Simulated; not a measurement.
A sound run on O (C2/m), field of 500 T on the spins (DFT, PBE, PAW with the program's default frozen-core files, scalar-relativistic):

```yaml
crystal:
  lattice:
    - [2.8514028533, -1.66241594, 0.0]
    - [2.8514028533, 1.66241594, 0.0]
    - [-2.3944914034, 0.0, 3.6470501824]
  atoms:
    - { symbol: O, position: [0.02545383, 0.02545383, 0.15557402], spin: 0.6 }
    - { symbol: O, position: [0.97454617, 0.97454617, 0.84442598], spin: 0.6 }
magnetization:
  spin_polarized: true
  magnetic_field: 500
kpoints:
  mp_grid: { grid: [10, 10, 8] }
scf:
  occupations: { method: fermi_dirac, width: 0.05 }
  convergence: { dr2_threshold: 1.0e-10 }
  lower_state_search: "off"
hamiltonian:
  xc: pbe
  pseudopotentials: { kind: paw }
output:
  forces: true
  stress: true
  eigenvalues: true
```

It converged in 11 iterations. Site moments (μB): O1 0.56, O2 0.56. Cell moment 2.00 μB. Pressure 0.69 GPa.

The input is then changed, output keys apart:

```diff
-  mp_grid: { grid: [10, 10, 8] }
+  mp_grid: { grid: [5, 5, 4] }
-  pseudopotentials: { kind: paw }
+  pseudopotentials: { kind: nc }
```

Problem. How does the run end?

Solution. The calculation finished and met its thresholds. Free energy -923.5532 eV against -1129.9739 eV (not comparable, since the functional, the files or the filling changed), cell moment 2.00 μB, pressure 0.90 GPa. These settings were drawn wide on purpose, so the numbers show their effect and aren't offered as converged values.
```
Engine: dft
Pseudopotentials: kind: nc
Pseudopotential: O, nc, valence charge 6, recommended cutoff 1240 eV (normal), O.nc.paw
Functional definition: PBE
  parameter kappa = 0.804
  parameter beta = 0.06672455060314922
  exchange = pbe_x(kappa = kappa, mu = beta*pi^2/3)
  correlation = pbe_c(beta = beta)
Crystal: 2 atoms, lattice volume = 34.576 Å³
Basis set: ecut = 1240 eV, 3433 PW (Γ), exchange–correlation on 80×80×108 points (8 copies of the dense FFT grid, shifted against one another)
Bands: 11, of which v1, the nominal top of the filled ones, is band 6 counted from 1 (5 counted from 0)
Symmetry: 4 space group operations
Space group: C2/m (ITA 12), of the structure as read, at distance tolerance 3.3e-5 Å
Magnetic group: BNS 12.58 (UNI 65), of the structure as read, at distance tolerance 3.3e-5 Å
k-points: 33 of 100
Non-local potential: O, projectors of the file, l = 0: 2, l = 1: 2, l = 2: 1
Initial density: superposition of atomic densities (chi_scale 0.1, normalization cell)
Starting moments: Σ|m| = 1.2 μB on 2 of 2 sites
Magnetic field: 500 T along the axis of the moments, on the spin alone (28.9419 meV per μB along it)
Initial wavefunctions: pseudopotential atomic-orbital guess
Functional: x = pbe(κ = 0.804, μ = 0.2195149727645171), c = pbe(β = 0.06672455060314922)
SCF iter   1: F=—  HF=-923.319142 eV  |F-HF|=—  |Δ(HF+E_count)|=         —  Δρ=8.79e-2 (↑8.79e-2 ↓5.02e-2)  dr2=6.60e-1  dr2_m=1.14e0  M=1.981 μB ∫|m|=1.983 μB  β_m=1.00  ethr=3.10e-3  ⟨swp⟩=6.0  Hψ=4861  notcnv=0
preconditioner: auto → none  [insulator: Δε(μ)=0.192 eV  Ē_g=16.455 eV  σ=0.050 eV  W_gap=0.74  n_scr=4 (ndim 8)  ℏωp=20.0 eV  f_vac=0.167  D(μ)=0.35/eV (n_scr^D=0)  ε∞_Penn≈2.5]
[...]
SCF iter   8: F=—  HF=-923.553231 eV  |F-HF|=—  |Δ(HF+E_count)|=   2.66e-5  Δρ=7.55e-6 (↑7.55e-6 ↓6.35e-6)  dr2=1.04e-8  dr2_m=2.79e-9  M=2.000 μB ∫|m|=2.039 μB  β_m=0.62  ethr=8.25e-9  ⟨swp⟩=2.1  Hψ=1001  notcnv=0  defer=23
[...]
  E_kinetic    = 614.701525
  E_local      = -1038.052710  (includes V_loc(G=0)·N_el)
  E_nonlocal   = -149.028673
  E_hartree    = 348.836230
  E_xc         = -249.947162
  E_vxc        = -252.406887  (∫ρ·V_xc dr)
  E_zeeman     = -0.057884  (= −μ_B·B·M)
  E_ewald      = -450.004556
  E_smearing   = -0.000000  (= −TS)
  E_closure    = 0.000000  (closes the sum)
  Σ components = -923.553231   (vs F -923.553231, Δ=0.00e0)
--- Forces (eV/Å), atoms counted from 1 ---
  atom   1  O      0.08668386     0.00000000    -0.21665073
  atom   2  O     -0.08668386     0.00000000     0.21665073
  max |Σ_I F_I| component: 0.00e0 eV/Å
--- Stress (GPa, compression-positive) ---
        1.248927       0.000000       0.524095
        0.000000       1.453131      -0.000000
        0.524095      -0.000000      -0.014860
  P = ⅓ Tr σ = 0.8957 GPa (8.957 kbar)
--- Band table (eV; the first three rows and the last of 66) ---
  k-point 0 ↑: bands = ["-27.3037", "-14.9863", "-8.6046", "-7.4911", "-7.4634", "-1.5126", "-1.2515", "6.0464", "9.6461", "13.6703", "14.7759"]
  k-point 1 ↑: bands = ["-27.2862", "-15.2022", "-8.1940", "-7.5259", "-7.5003", "-1.4083", "-1.1874", "5.9706", "8.9682", "11.3580", "17.1838"]
  k-point 2 ↑: bands = ["-27.2685", "-15.4008", "-7.7462", "-7.5799", "-7.5600", "-1.2988", "-1.1240", "6.0688", "7.6404", "11.2609", "17.1363"]
  k-point 32 ↓: bands = ["-25.8818", "-13.2050", "-6.9113", "-6.3428", "-5.9000", "0.7331", "0.8913", "8.3484", "11.3109", "11.8766", "15.1233"]
```

Of two timed runs behind this (inputs of 2 atoms), the shorter took 7.2 s of wall time and the longer 10 s, on one thread of Arm Neoverse V2. Launch command: `dft run input.yaml --threads 1 --pin off --max-ram 3072MiB --backend cpu --events-out ev --progress --plain --runs-dir out`. The hosts were shared, and the program was a development build.
